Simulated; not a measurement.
## A series in volume scale on ScPd3

Results calculated with an electronic-structure code, not measured. Periodic Kohn-Sham DFT of a crystal at fixed atoms, scaled to volume_scale times the given cell; pressure positive in compression, energy less spherical unpolarised free atoms, largest_vzz the field gradient of largest size among the nuclei.

The cell before it is scaled or strained (space group Pm-3m, No. 221):
```
ScPd3
1.0
      3.9690     0.0000     0.0000
      0.0000     3.9690     0.0000
      0.0000     0.0000     3.9690
Sc Pd
1 3
Direct
  0.00000 0.00000 0.00000
  0.00000 0.50000 0.50000
  0.50000 0.00000 0.50000
  0.50000 0.50000 0.00000
```

Settings of every row: method all-electron LAPW; functional PBEsol; relativity scalar; k mesh 8x8x8; filling fermi-dirac; smearing width 0.05 eV; basis error target 1 meV/atom; nucleus gaussian.

Atom start moment: 0 on all atoms.

| row | volume scale | V (Å³/atom) | energy less free atoms (eV/atom) | pressure (GPa) |
| --- | --- | --- | --- | --- |
| 1 | 0.94 | 14.693 | -5.4208 | 7.718 |
| 2 | 0.98 | 15.318 | -5.4351 | -0.048 |
| 3 | 1 | 15.631 | -5.4318 | -3.287 |
| 4 | 1.01 | 15.787 | ? | ? |
| 5 | 1.04 | 16.256 | -5.408 | -8.701 |

Question: what energy less free atoms and pressure should row 4 give?

Worked fit of energy less free atoms. Take u = (V_r/V)^(2/3) − 1 with V_r = 15.474 Å³ an atom, which is twice the finite (Eulerian) strain; such expansions in the strain, on which the Birch-Murnaghan equation of state is built, carry the rest volume and the bulk modulus. The shown rows have u = 0.03513, 0.00678, -0.00671, -0.03233. Least squares give energy less free atoms = −5.43425 − 0.2396 × u + 17.711 × u² eV/atom; a straight line predicts inner rows, each left out in turn, worse (root mean square 0.013 against 8.8e-05 eV/atom). All shown rows lie on it to the printed digit. Its lowest point lies at u = 0.0068, or V = 15.32 Å³ an atom, and the curvature there gives the bulk modulus at fixed shape and fractions, B = (4/9)(1 + u)² E″(u)/V = 167 GPa. The withheld row has u = -0.01326, so the fit gives −5.43425 − 0.2396 × (-0.01326) + 17.711 × (-0.01326)² = -5.4280 eV/atom.

The calculation gave -5.4279 eV/atom. The fit lies 0.0001 eV/atom (0.37 % of the column's range) below it, one unit of the last digit.

Worked fit of pressure. Take u = (V_r/V)^(2/3) − 1 with V_r = 15.474 Å³ an atom, which is twice the finite (Eulerian) strain; such expansions in the strain, on which the Birch-Murnaghan equation of state is built, carry the rest volume and the bulk modulus. The shown rows have u = 0.03513, 0.00678, -0.00671, -0.03233. Least squares give pressure = −1.7113 + 241.176 × u + 774.15 × u² GPa; a straight line predicts inner rows, each left out in turn, worse (root mean square 0.58 against 0.016 GPa). The rows lie off it by 0.001, -0.007, 0.008, -0.002 (root mean square 0.0054 GPa). The pressure vanishes at u = 0.0069, or V = 15.31 Å³ an atom, and there the bulk modulus at fixed shape and fractions is B = −V dP/dV = (2/3)(1 + u) dP/du = 169 GPa. The withheld row has u = -0.01326, so the fit gives −1.7113 + 241.176 × (-0.01326) + 774.15 × (-0.01326)² = -4.773 GPa.

The calculation gave -4.766 GPa. The fit lies 0.007 GPa (0.043 % of the column's range) below it; its largest miss of a shown row is 0.008 GPa.

Cost: 5 timed runs behind this (inputs of 4 atoms) took 29 to 44 s of wall time each (median 29 s), on one thread of Intel Xeon 6975P-C (Granite Rapids). Launch command: `dft run input.yaml --threads 1 --pin off --max-ram 4096MiB --backend cpu --events-out ev --progress --plain --runs-dir out`. The hosts were shared with other jobs. The program was a development build.
